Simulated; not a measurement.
TaCuN2:

```xyz
4
Lattice="1.5680 0.9053 5.8127 -1.5680 0.9053 5.8127 0.0000 -1.8106 5.8127" Properties=species:S:1:pos:R:3 pbc="T T T"
Ta    0.0000    0.0000    8.7190
Cu    0.0000    0.0000    0.0000
N     0.0000    0.0000   15.3629
N     0.0000    0.0000    2.0751
```

Base run:

- Program: an electronic-structure code
- Functional: PBEsol
- Potentials or basis: all-electron LAPW, scalar-relativistic
- Cutoff: 414 eV (chosen from the basis error)
- Basis error allowed: 0.002 eV/atom
- k mesh: 10 × 10 × 10
- Occupations: fermi-dirac, width 0.05 eV
- Spin: no spin polarisation
- Hubbard terms: Cu d U = 8 eV, Ta d U = 8 eV

Its results: band gap on the k mesh 1.43 eV, indirect (least direct gap 1.87 eV); pressure 26.2 GPa; largest force 6.095 eV/Å.

**Question.** The run is repeated on the same cell with these changes: hubbard terms from Cu d U = 8 eV, Ta d U = 8 eV to Cu d U = 4 eV, Ta d U = 4 eV. What comes out?

**Answer.** Band gap on the k mesh 1.20 eV, indirect (least direct gap 1.85 eV); pressure 21.3 GPa; largest force 6.223 eV/Å.

Caveats: U is the effective U less J, on atomic orbitals that reach past the spheres; spin-orbit coupling is left out, which moves the levels of the heavy elements; forces of over 1 eV/Å show positions far from the minimum, so gaps and moduli don't describe the material at rest; the density of states is complete only up to the lowest level of the last band computed.

A k mesh can miss the band edges.

Timing: of two timed runs behind this (inputs of 4 atoms), the shorter took 1.8 min of wall time and the longer 1.9 min, on 2 threads of Arm Neoverse V1. Launch command: `dft run input.yaml --threads 2 --pin off --max-ram 8192MiB --backend cpu --events-out ev --progress --plain --runs-dir out`. The hosts were shared with other jobs. The program was a development build.
